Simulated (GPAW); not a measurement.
# TiCo3 (Pm-3m) in GPAW: notebook

Runs on TiCo3. Level: PBE. Tasks: relaxation of the atoms, single point.

Everything below comes from runs of GPAW 26.7.0. Logs are shortened: lines on timing, memory, paths and dates and some standing lists are left out, and cuts for length are marked. The log counts tension as positive stress, the text compression.

## (1) Starting point

Symmetry: Pm-3m, No. 221, cubic system. The conventional cell has a = 3.571 Å, b = 3.571 Å, c = 3.571 Å, α = 90.00°, β = 90.00°, γ = 90.00°. Co (site symmetry 4/mmm) has 8 Co at 2.53 Å and 4 Ti at 2.53 Å as nearest neighbours. Ti (site symmetry m-3m) has 12 Co at 2.53 Å as nearest neighbours.

## (2) Relaxation of the atoms, PBE, collinear spin, ferromagnetic start

Input file run.py:

```python
from ase.io import read, write
from ase.optimize import BFGS
from gpaw import GPAW, PW

atoms = read('POSCAR')
atoms.set_initial_magnetic_moments([2.0, 2.0, 2.0, 1.0])

calc = GPAW(mode=PW(600),
            xc='PBE',
            kpts={'size': (6, 6, 6), 'gamma': True},
            occupations={'name': 'fermi-dirac', 'width': 0.05},
            nbands=39,
            convergence={'density': 1e-05, 'forces': 0.0001},
            maxiter=150,
            txt='gpaw.txt')
atoms.calc = calc
opt = BFGS(atoms, trajectory='relax.traj', logfile='-')
done = opt.run(fmax=0.02, steps=60)
calc.write('gs.gpw')
write('result.traj', atoms)
print('Converged:', done)
print('Cell:', atoms.cell.cellpar().round(4))
print('Volume:', round(atoms.get_volume(), 4))
print(atoms.get_scaled_positions().round(5))
```

Input file POSCAR:

```
TiCo3
1.0
    3.5710000000      0.0000000000      0.0000000000
    0.0000000000      3.5710000000      0.0000000000
    0.0000000000      0.0000000000      3.5710000000
Co Ti
3 1
Direct
    0.5000000000      0.5000000000      0.0000000000
    0.5000000000      0.0000000000      0.5000000000
    0.0000000000      0.5000000000      0.5000000000
    0.0000000000      0.0000000000      0.0000000000
```

Potentials or basis: GPAW PAW data sets (gpaw-data 1.2.1), pw.

On the command line:

```console
$ OMP_NUM_THREADS=1 python run.py
```

gpaw.txt:

```text
__  _  _
 | _ |_)|_||  |
 |__||  | ||/\| - 26.7.0

Input parameters:
  mode=PW(ecut=600.0),
  convergence={'density': 1e-05, 'forces': 0.0001},
  kpts=MonkhorstPack(size=(6, 6, 6), gamma=True),
  maxiter=150,
  nbands=39,
  occupations=Occupations(name='fermi-dirac', width=0.05),
  xc=XC(name='PBE')

Diagonalizing LCAO Hamiltonian
Converting LCAO to pw mode
   .--------.
  /|        |
 * |        |
 |Co        |
 | .-Co-----.
 |/   Co   /
 Ti-------*

Atoms  # Å, Bohr magnetons
|   | symbol |        x |        y |        z |    initial magnetic moments |
|---|--------|----------|----------|----------|-----------------------------|
| 0 |     Co | 1.785500 | 1.785500 | 0.000000 | ( 0.0000,  0.0000,  2.0000) |
| 1 |     Co | 1.785500 | 0.000000 | 1.785500 | ( 0.0000,  0.0000,  2.0000) |
| 2 |     Co | 0.000000 | 1.785500 | 1.785500 | ( 0.0000,  0.0000,  2.0000) |
| 3 |     Ti | 0.000000 | 0.000000 | 0.000000 | ( 0.0000,  0.0000,  1.0000) |

Unit cell  # Å
| periodic |        x |        y |        z |  lengths |    angles |
|----------|----------|----------|----------|----------|-----------|
|      yes | 3.571000 | 0.000000 | 0.000000 | 3.571000 | 90.000000 |
|      yes | 0.000000 | 3.571000 | 0.000000 | 3.571000 | 90.000000 |
|      yes | 0.000000 | 0.000000 | 3.571000 | 3.571000 | 90.000000 |

Number of symmetries: 48
Symmetry operations  # r_c * U_cc + t_c -> r_c
|    | kind |            matrix            |
|----|------|------------------------------|
|  0 |  E   |  1, 0, 0,  0, 1, 0,  0, 0, 1 |
|  1 |  σ   |  1, 0, 0,  0, 1, 0,  0, 0,-1 |
|  2 |  σ   |  1, 0, 0,  0, 0, 1,  0, 1, 0 |
|  3 |  C4  |  1, 0, 0,  0, 0, 1,  0,-1, 0 |
|  4 |  C4  |  1, 0, 0,  0, 0,-1,  0, 1, 0 |
|  5 |  σ   |  1, 0, 0,  0, 0,-1,  0,-1, 0 |
|  6 |  σ   |  1, 0, 0,  0,-1, 0,  0, 0, 1 |
|  7 |  C2  |  1, 0, 0,  0,-1, 0,  0, 0,-1 |
|  8 |  σ   |  0, 1, 0,  1, 0, 0,  0, 0, 1 |
|  9 |  C2  |  0, 1, 0,  1, 0, 0,  0, 0,-1 |
| 10 |  C3  |  0, 1, 0,  0, 0, 1,  1, 0, 0 |
| 11 |  S6  |  0, 1, 0,  0, 0, 1, -1, 0, 0 |
| 12 |  S6  |  0, 1, 0,  0, 0,-1,  1, 0, 0 |
| 13 |  C3  |  0, 1, 0,  0, 0,-1, -1, 0, 0 |
| 14 |  C4  |  0, 1, 0, -1, 0, 0,  0, 0, 1 |
| 15 |  S4  |  0, 1, 0, -1, 0, 0,  0, 0,-1 |
| 16 |  C3  |  0, 0, 1,  1, 0, 0,  0, 1, 0 |
| 17 |  S6  |  0, 0, 1,  1, 0, 0,  0,-1, 0 |
| 18 |  σ   |  0, 0, 1,  0, 1, 0,  1, 0, 0 |
| 19 |  C4  |  0, 0, 1,  0, 1, 0, -1, 0, 0 |
| 20 |  C2  |  0, 0, 1,  0,-1, 0,  1, 0, 0 |
| 21 |  S4  |  0, 0, 1,  0,-1, 0, -1, 0, 0 |
| 22 |  S6  |  0, 0, 1, -1, 0, 0,  0, 1, 0 |
| 23 |  C3  |  0, 0, 1, -1, 0, 0,  0,-1, 0 |
| 24 |  S6  |  0, 0,-1,  1, 0, 0,  0, 1, 0 |
| 25 |  C3  |  0, 0,-1,  1, 0, 0,  0,-1, 0 |
| 26 |  C4  |  0, 0,-1,  0, 1, 0,  1, 0, 0 |
| 27 |  σ   |  0, 0,-1,  0, 1, 0, -1, 0, 0 |
| 28 |  S4  |  0, 0,-1,  0,-1, 0,  1, 0, 0 |
| 29 |  C2  |  0, 0,-1,  0,-1, 0, -1, 0, 0 |
[... 122 lines left out ...]

density mixing:
  MSR1-Mixer
  Pratt-step length: 0.05
  Maximum mixing coefficient: 0.75
  Old densities: 10
  SVD Regularization: 0.005
  Good broyden scale: 1.0
  Trust region scale: 1.0
  Backstep threshold: 4.0
  History deletion threshold: 6.0
  Fourier metric: weight=20.0, sigma=0.015

occupation numbers:
  Fermi-Dirac:
    width: 0.0500  # eV

poisson solver:
  ecut: 4800.0  # eV

xc functional:
  name: PBE with 2 nearest neighbor stencil

convergence criteria:
- Maximum integral of absolute [dens]ity change: 1e-05 electrons / valence electron
- Maximum change in the atomic [forces] across last 2 cycles: 0.0001 eV/Ang OR
Maximum error relative to the maximum force is below inf
- Maximum [total energy] change in last 3 cyles: 0.0005 eV / valence electron
- Maximum integral of absolute [eigenst]ate change: 4e-08 eV^2 / valence electron
maximum number of iterations: 150

SCF iterations
|iter     | |      energy | eigst |  dens |force |  magmom |
|---------|-|-------------|-------|-------|------|---------|
|iter:   1| |  -32.262763 | +0.37 |       |      |  +7.0143|
|iter:   2| |  -32.169995 | -1.79 | -0.80 |      |  +6.8032|
|iter:   3| |  -32.462606 | -1.56 | -0.85 |      |  +5.3182|
|iter:   4| |  -32.455241 | -2.61 | -0.95 |      |  +4.0774|
|iter:   5| |  -32.550844 | -2.43 | -1.30 |      |  +3.1578|
|iter:   6| |  -32.526468 | -3.19 | -1.64 |      |  +2.7423|
|iter:   7| |  -32.526692 | -4.26 | -2.34 |      |  +2.6372|
|iter:   8| |  -32.526859c| -5.15 | -2.82 |      |  +2.6272|
|iter:   9| |  -32.526896c| -5.77 | -3.16 |      |  +2.6351|
|iter:  10| |  -32.526887c| -6.93 | -3.68 |      |  +2.6357|
|iter:  11| |  -32.526861c| -6.65 | -3.99 |      |  +2.6327|
|iter:  12| |  -32.526861c| -7.45c| -4.06 |      |  +2.6327|
|iter:  13| |  -32.526862c| -7.62c| -4.65 |      |  +2.6328|
|iter:  14| |  -32.526862c| -8.26c| -5.47c|      |  +2.6328|
|iter:  15| |  -32.526862c| -8.94c| -5.90c|-29.32c|  +2.6328|

Converged in 15 steps
Energy contributions relative to reference atoms: (reference = -136932.143999)

Energy contributions:
  Kinetic:          38.357407
  Coulomb:         -32.704709
  Zero:             -0.071373
  External:          0.000000
  Xc:              -38.090173
  Entropy:          -0.036029
  Spinorbit:         0.000000
  ----------------------------
  Free energy:     -32.544876
  Extrapolated:    -32.526862

dipole moment: (-21.039987, -21.039987, -21.039987)  # |e|*Ang

Total magnetic moment: (0.000000, 0.000000, 2.632812)

Local magnetic moments
|        x |        y |         z |
|----------|----------|-----------|
| 0.000000 | 0.000000 |  1.059810 |  # Co   0
| 0.000000 | 0.000000 |  1.059810 |  # Co   1
| 0.000000 | 0.000000 |  1.059810 |  # Co   2
| 0.000000 | 0.000000 | -0.314320 |  # Ti   3

Fermi level: 10.843
Eigenvalues  # (at kpt = [0.000, 0.000, 0.000])
| band index |      eig [eV] | occ [0-1] |      eig [eV] | occ [0-1] |
|------------|---------------|-----------|---------------|-----------|
|          0 |       -45.459 |     1.000 |       -45.793 |     1.000 |
|        ... |               |           |               |           |
|          8 |         6.955 |     1.000 |         7.553 |     1.000 |
|          9 |         6.955 |     1.000 |         7.553 |     1.000 |
|         10 |         6.955 |     1.000 |         7.553 |     1.000 |
|         11 |         9.111 |     1.000 |         9.875 |     1.000 |
|         12 |         9.111 |     1.000 |         9.875 |     1.000 |
|         13 |         9.111 |     1.000 |         9.875 |     1.000 |
|         14 |         9.972 |     1.000 |        11.268 |     0.000 |
|         15 |         9.972 |     1.000 |        11.268 |     0.000 |
|         16 |        10.513 |     0.999 |        11.889 |     0.000 |
|         17 |        10.852 |     0.457 |        12.024 |     0.000 |
|         18 |        10.852 |     0.457 |        12.024 |     0.000 |
|         19 |        10.852 |     0.457 |        12.024 |     0.000 |
|         20 |        13.094 |     0.000 |        13.528 |     0.000 |
|         21 |        13.094 |     0.000 |        13.528 |     0.000 |
|         22 |        13.976 |     0.000 |        13.935 |     0.000 |
|        ... |               |           |               |           |
|         38 |        37.657 |     0.000 |        37.560 |     0.000 |

No gap
No difference between direct/indirect transitions

Forces  # eV/Ang
|       x |        y |       z |
|---------|----------|---------|
| 0.00000 |  0.00000 | 0.00000 |  # Co   0
| 0.00000 |  0.00000 | 0.00000 |  # Co   1
| 0.00000 |  0.00000 | 0.00000 |  # Co   2
| 0.00000 | -0.00000 | 0.00000 |  # Ti   3

# Writing to gs.gpw (mode='')
```

Run time: 58 s. Hardware: 1 thread of Arm Neoverse V2, shared host; peak memory 0.2 GiB.

Results:

```yaml
Free_energy: -32.5449 eV
Band_gap_on_the_k_mesh: none (metal or under the smearing width)
Net_moment: 2.63 μB per cell
Site_moments: Co +1.06; Ti -0.31 μB
```

Final structure:
```cif
data_structure
_symmetry_space_group_name_H-M 'P 1'
_symmetry_Int_Tables_number 1
_cell_length_a 3.5710
_cell_length_b 3.5710
_cell_length_c 3.5710
_cell_angle_alpha 90.000
_cell_angle_beta 90.000
_cell_angle_gamma 90.000
_cell_volume 45.54
loop_
_atom_site_label
_atom_site_type_symbol
_atom_site_fract_x
_atom_site_fract_y
_atom_site_fract_z
_atom_site_occupancy
Co1 Co 0.50000 0.50000 0.00000 1
Co2 Co 0.50000 0.00000 0.50000 1
Co3 Co 0.00000 0.50000 0.50000 1
Ti1 Ti 0.00000 0.00000 0.00000 1
```

Caveat: the density grid can change from cell to cell, which puts small steps into energies and stress; each step starts from the last one's moments, so a moment once lost doesn't come back; the relaxation stopped at its first step, so nothing moved; the real-space grid changes only in steps as the cell moves.

## (3) Single point, PBE, collinear spin, ferromagnetic start

Input file run.py:

```python
from ase import Atoms
from ase.dft.bandgap import bandgap
from ase.io import write
from ase.units import GPa
from gpaw import GPAW, PW

atoms = Atoms(['Co', 'Co', 'Co', 'Ti'],
              cell=[[3.571, 0.0, 0.0],
                    [0.0, 3.571, 0.0],
                    [0.0, 0.0, 3.571]],
              scaled_positions=[[0.5, 0.5, 0.0],
                                [0.5, 0.0, 0.5],
                                [0.0, 0.5, 0.5],
                                [0.0, 0.0, 0.0]],
              pbc=True)
atoms.set_initial_magnetic_moments([2.0, 2.0, 2.0, 1.0])

calc = GPAW(mode=PW(600),
            xc='PBE',
            kpts={'size': (8, 8, 8), 'gamma': True},
            occupations={'name': 'methfessel-paxton', 'order': 0, 'width': 0.026000000000000002},
            nbands=39,
            convergence={'density': 1e-05, 'energy': 1e-05},
            maxiter=150,
            txt='gpaw.txt')
atoms.calc = calc
energy = atoms.get_potential_energy()
forces = atoms.get_forces()
stress = atoms.get_stress()
calc.write('gs.gpw')
write('result.traj', atoms)
print(f'Energy: {energy:.6f} eV')
print('Forces (eV/A):')
print(forces.round(4))
print('Stress (GPa):', (stress / GPa).round(3))
print('Moments:', calc.get_magnetic_moments().round(3))
print('Fermi level:', round(calc.get_fermi_level(), 4), 'eV')
print(f'Gap: {bandgap(calc)[0]:.4f} eV, direct: {bandgap(calc, direct=True)[0]:.4f} eV')
```

Potentials or basis: GPAW PAW data sets (gpaw-data 1.2.1), pw.

On the command line:

```console
$ OMP_NUM_THREADS=1 python run.py
```

It took 98 s on 1 thread of Arm Neoverse V2, shared host; peak memory 0.23 GiB.

The run converged. Its results:

| Quantity | Value |
| --- | --- |
| Free energy | -32.5021 eV |
| Pressure | 5.5 GPa |
| Band gap on the k mesh | none (metal or under the smearing width) |
| Net moment | 2.58 μB per cell |
| Site moments | Co +1.05; Ti -0.32 μB |

Levels at points of the mesh, in eV from the Fermi level:
Spin up:
```
           k point  band 17  band 18  band 19  band 20  band 21  band 22  band 23  band 24  band 25  band 26
(0.00, 0.00, 0.00)    -0.31     0.02     0.02     0.02     2.26     2.26     3.14     3.14     3.14     3.44
(0.50, 0.00, 0.00)    -1.22    -1.13    -1.13    -0.71     0.02     1.10     1.10     1.67     2.51     3.34
(0.50, 0.50, 0.00)    -1.56    -1.56    -1.43    -1.00    -0.90     1.61     1.61     1.63     1.63     2.36
(0.50, 0.50, 0.50)    -0.33    -0.22    -0.22    -0.22     0.67     0.67     0.67     1.83     1.83     1.83
```
Spin down:
```csv
k point,band 14,band 15,band 16,band 17,band 18,band 19,band 20,band 21,band 22,band 23
"(0.00, 0.00, 0.00)",-0.97,0.42,0.42,1.04,1.19,1.19,1.19,2.68,2.68,3.08
"(0.50, 0.00, 0.00)",-1.87,-0.65,-0.35,-0.24,-0.24,-0.01,0.61,1.15,1.15,1.19
"(0.50, 0.50, 0.00)",-1.66,-1.42,-1.30,-0.38,-0.34,-0.34,-0.11,0.10,1.65,1.65
"(0.50, 0.50, 0.50)",-0.89,-0.79,-0.79,-0.29,0.52,0.52,0.52,1.01,1.01,1.01
```
